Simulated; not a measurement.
A plane-wave DFT run (scalar-relativistic PAW potentials unless the input names others): input and command.

```yaml
crystal:
  lattice:
    - [4.9152816797, 0.0, 0.0]
    - [-2.4576408399, 4.2567588014, 0.0]
    - [0.0, 0.0, 5.4220874377]
  atoms:
    - { symbol: Si, position: [0.4356019735, 0.0, 0.6666666667] }
    - { symbol: Si, position: [0.0, 0.4356019735, 0.3333333333] }
    - { symbol: Si, position: [0.5643980265, 0.5643980265, 0.0] }
    - { symbol: O, position: [0.2670679581, 0.3902099266, 0.1991219548] }
    - { symbol: O, position: [0.6097900734, 0.8768580315, 0.8657886214] }
    - { symbol: O, position: [0.1231419685, 0.7329320419, 0.5324552881] }
    - { symbol: O, position: [0.3902099266, 0.2670679581, 0.8008780452] }
    - { symbol: O, position: [0.8768580315, 0.6097900734, 0.1342113786] }
    - { symbol: O, position: [0.7329320419, 0.1231419685, 0.4675447119] }
basis:
  ecutwfc: 420
kpoints:
  mp_grid: { grid: [6, 6, 4] }
hamiltonian:
  xc: pbe
  dispersion: d3bj
scf:
  occupations: { method: gaussian, width: 0.05 }
  mixing_beta: 400
  max_iter: 75
output:
  forces: true
  eigenvalues: true
  stress: true
```

```bash
dft run input.yaml --threads 2 --pin off --max-ram 5120MiB --backend cpu --events-out ev --progress --plain --runs-dir out
```

What is wrong with this input?

The program refuses it, because of a keyword of another program (scf.mixing_beta: not typed → 400). Without that key it is accepted.

Abridged log:
```
Error: YAML parse error: error: line 25 column 3: unknown field `mixing_beta`, expected one of max_iter, algorithm, n_extra_bands, self_checks, convergence, lower_state_search, omitted_lower_state_checks, lower_solution_reach, mixing, occupations, eigensolver, initial_density, exx
  --> <input>:25:3
   |
23 | scf:
24 |   occupations: { method: gaussian, width: 0.05 }
25 |   mixing_beta: 400
   |   ^ unknown field `mixing_beta`, expected one of max_iter, algorithm, n_extra_bands, self_checks, convergence, lower_state_search, omitted_lower_state_checks, lower_solution_reach, mixing, occupations, eigensolver, initial_density, exx
26 |   max_iter: 75
27 | output:
   |
```